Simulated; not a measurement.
Input for the program (plane-wave DFT, PAW):

```yaml
crystal:
  lattice:
    - [1.7784291444, 1.0267765453, 5.8555833013]
    - [-1.7784291444, 1.0267765453, 5.8555833013]
    - [0.0, -2.0535530905, 5.8555833013]
  atoms:
    - { symbol: Zn, position: [0.0, 0.0, 0.0] }
    - { symbol: Cl, position: [0.2552869068, 0.2552869068, 0.2552869068] }
    - { symbol: Cl, position: [0.7447130932, 0.7447130932, 0.7447130932] }
basis:
  ecutwfc: 420
kpoints:
  mp_grid: { grid: [9, 9, 9] }
hamiltonian:
  xc: pbe
  dispersion: d3bj
scf:
  occupations: { method: gaussian, width: 0.02 }
  n_extra_bands: 12
output:
  forces: false
  stress: false
  eigenvalues: true
  optics: { e_range: [0, 14], sigma: 0.1, nscf_kmesh: { grid: [14, 14, 14] } }
checkpoint:
  read: start.run
  write: ck
  compress: false
  write_wavefunctions: false
  write_every: 100000
```

Launched with
```bash
dft run input.yaml --threads 1 --pin off --max-ram 2560MiB --backend cpu --events-out ev --progress --plain --runs-dir out
```

All numbers below come from an electronic-structure code, DFT PBE+D3(BJ), scalar-relativistic, plane waves, PAW.

From the run's log, abridged:

```
Warning: checkpoint.read: basis.xc_grid differs: saved 2, current 1 (points along each axis for each point of the dense box; ...
scf.n_extra_bands = 12 over 13 filled bands (N_el = 26.0): the run solves 25 bands
Pseudopotentials: kind: paw
Pseudopotential: Zn, paw, valence charge 12, recommended cutoff 420 eV (normal)
Pseudopotential: Cl, paw, valence charge 7, recommended cutoff 420 eV (normal)
Functional definition: PBE
Crystal: 3 atoms, lattice volume = 64.156 Å³
Basis set: ecut = 420 eV, 1231 PW (Γ), FFT grids on a1−a2, a2, −a2+a3
Bands: 25, of which v1, the nominal top of the filled ones, is band 13 counted from 1 (12 counted from 0)
Symmetry: 12 space group operations
Space group: R-3m (ITA 166), of the structure as read, at distance tolerance 4.0e-5 Å
k-points: 85 of 729
Initial density: read from a saved state, or passed on in memory by an earlier SCF of this step, an earlier step, the calling program or the single point that the run made first
Initial wavefunctions: pseudopotential atomic-orbital guess
Functional: x = pbe(κ = 0.804, μ = 0.21951497), c = pbe(β = 0.06672455)
SCF iter   1: F=—  HF=-5481.955847 eV  |F-HF|=—  |Δ(HF+E_count)|=         —  Δρ=1.01e-5  dr2=9.20e-8  ethr=3.64e-7  ⟨swp⟩=3.0  Hψ=16765  notcnv=0
SCF iter   2: F=—  HF=-5481.955847 eV  |F-HF|=—  |Δ(HF+E_count)|=   3.48e-8  Δρ=3.31e-6  dr2=1.27e-8  ethr=3.54e-10  ⟨swp⟩=2.0  Hψ=3232  notcnv=0
SCF iter   3: F=—  HF=-5481.955847 eV  |F-HF|=—  |Δ(HF+E_count)|=   1.70e-9  Δρ=1.29e-6  dr2=6.15e-10  ethr=4.87e-11  ⟨swp⟩=2.0  Hψ=2274  notcnv=0
SCF iter   4: F=—  HF=-5481.955847 eV  |F-HF|=—  |Δ(HF+E_count)|=  9.45e-10  Δρ=8.61e-7  dr2=1.79e-10  ethr=2.37e-12  ⟨swp⟩=2.0  Hψ=3049  notcnv=0
SCF iter   5: F=—  HF=-5481.955847 eV  |F-HF|=—  |Δ(HF+E_count)|=  3.34e-10  Δρ=1.59e-7  dr2=1.18e-11  ethr=1.00e-12  ⟨swp⟩=2.1  Hψ=3094  notcnv=0
SCF iter   6: F=-5481.955847 eV  HF=-5481.955847 eV  |F-HF|=9.09e-13  |Δ(HF+E_count)|=  4.55e-12  Δρ=2.17e-8  dr2=1.38e-13  ethr=1.00e-12  ⟨swp⟩=2.9  Hψ=3839  notcnv=0
SCF 1 converged in 6 iterations: F = -5481.955847 eV  dr2 = 1.38e-13
SCF converged after 6 iterations
Free energy (F): -5481.955847 eV
Harris-Foulkes:  -5481.955847 eV  (|F-HF|=9.09e-13)
Internal energy: -5481.955847 eV  (E = F + TS)
E sigma→0 (E₀):  -5481.955847 eV
Fermi energy:    5.171623 eV
--- Per-component energies (eV) ---
  E_band       = -41.883201
  E_kinetic    = 453.056058
  E_local      = -2741.137690  (includes V_loc(G=0)·N_el)
  E_nonlocal   = 676.589670
  E_hartree    = 1131.724807
  E_xc         = -350.013038
  E_vxc        = -294.292712  (∫ρ·V_xc dr)
  E_paw        = -3151.653962  (= ΣΔE_a)
  E_vpaw       = -399.547946  (= ΣTr[D̂ρ^β])
  E_aug_tail   = -0.000196  (compensation charges beyond the density's cutoff)
  E_ewald      = -1499.816312
  E_disp       = -0.705184  (pairwise vdW)
  E_smearing   =  0.000000  (= −TS)
--- Band table (eV; the first three rows and the last of 85) ---
  k-point 0: bands = ["-11.2591", "-10.2788", "-2.0484", "-1.9886", "-1.9886", "-1.5487", "-1.5487", "-0.3463", "2.6203", "2.6203", "2.8331", "2.9799", "2.9799", "7.2775", "9.6002", "12.1837", "12.1837", "14.2236", "15.0575", "15.0575", "15.5020", "17.9784", "17.9784", "19.1352", "19.5204"]
  k-point 1: bands = ["-11.1754", "-10.2535", "-1.9976", "-1.9682", "-1.9643", "-1.5660", "-1.5542", "-0.3374", "2.0863", "2.4606", "2.6136", "2.8475", "2.9739", "7.7580", "10.1060", "11.5797", "12.4268", "14.4012", "14.7278", "15.2687", "15.5311", "16.7990", "17.8813", "19.0768", "19.5422"]
  k-point 2: bands = ["-10.9464", "-10.1940", "-1.9669", "-1.9264", "-1.7991", "-1.6299", "-1.5522", "-0.3460", "1.1585", "1.8428", "2.1066", "2.7883", "2.9252", "8.4055", "10.5883", "11.7472", "12.9320", "13.5720", "14.4035", "15.3207", "15.8628", "16.0970", "18.1359", "19.2131", "19.2398"]
  k-point 84: bands = ["-11.0475", "-10.4243", "-1.9937", "-1.9646", "-1.8475", "-1.5664", "-1.5542", "0.1021", "1.7241", "2.1796", "2.3734", "2.7593", "3.0587", "8.4851", "10.2153", "12.1097", "12.5628", "13.3828", "14.3609", "14.7497", "15.6489", "16.9205", "17.0256", "18.6680", "18.8312"]
```

Self-consistency was reached.

Time: 120 s on 1 thread of Arm Neoverse V1, on a shared host, peak memory 1.4 GiB.

The run starts from the saved density of an earlier one, so iterations and time are fewer than from atoms.